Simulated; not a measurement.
The system is TaSeS.

```
CELL_PARAMETERS angstrom
3.43333 0.00000 0.00000
-1.71666 2.97335 0.00000
0.00000 0.00000 6.39995
ATOMIC_POSITIONS crystal
Ta 0.00000 0.00000 0.01060
Se 0.66667 0.33333 0.74391
S 0.33333 0.66667 0.24549
```

The cell comes from a database or a generator and needn't be the stable form of this composition.

```yaml
Program: an electronic-structure code
Task: relaxation of cell and atoms
Functional: PBEsol
Dispersion: D3(BJ)
Potentials_or_basis: built-in PAW
Cutoff: "420 eV (not typed: the program's choice for these potentials)"
k_mesh: 9 × 9 × 4
Occupations: fermi-dirac, width 0.05 eV
Spin: no spin polarisation
```

At the start: volume 21.78 Å³/atom.

Q: Where does the relaxation end?

A: It ends after 8 steps and the volume is 18.44 Å³/atom (-15.3 %); space group P3m1 (No. 156, to 0.05 Å).

Step by step:
| step | energy change (eV) | largest force (eV/Å) | volume (Å³) |
| --- | --- | --- | --- |
| 1 | 0.0000 | 0.4076 | 65.33 |
| 2 | -0.1408 | 0.7926 | 56.44 |
| 3 | -0.2083 | 0.0679 | 54.65 |
| 4 | -0.2111 | 0.0292 | 55.84 |
| 5 | -0.2123 | 0.0082 | 55.25 |
| 6 | -0.2123 | 0.0283 | 55.34 |
| 7 | -0.2123 | 0.0004 | 55.31 |
| 8 | -0.2113 | 0.0003 | 55.31 |

Final structure:
```cif
data_structure
_symmetry_space_group_name_H-M 'P 1'
_symmetry_Int_Tables_number 1
_cell_length_a 3.3237
_cell_length_b 3.3237
_cell_length_c 5.7816
_cell_angle_alpha 90.000
_cell_angle_beta 90.000
_cell_angle_gamma 120.000
_cell_volume 55.31
loop_
_atom_site_label
_atom_site_type_symbol
_atom_site_fract_x
_atom_site_fract_y
_atom_site_fract_z
_atom_site_occupancy
Ta1 Ta 0.00000 0.00000 0.01075 1
Se1 Se 0.66667 0.33333 0.71579 1
S1 S 0.33333 0.66667 0.27346 1
```

Caveat: the volume moved by over 15 %; the plane-wave basis is chosen anew once the cell has moved, so the energies of steps on either side of that aren't comparable; the PAW data sets come from PBE, with cores solved anew for the run's functional, which leaves a small shift of forces and pressure.

Time and hardware: the PBEsol+D3(BJ) cell relaxation behind this (3 atoms in its input) took 58 s of wall time on 2 threads of Intel Xeon at 2.5 GHz (Skylake/Cascade Lake), with a peak memory of 0.45 GiB. The command was `dft run input.yaml --threads 2 --pin off --max-ram 5632MiB --backend cpu --events-out ev --progress --plain --runs-dir out`. The host was shared, and the program was a development build.
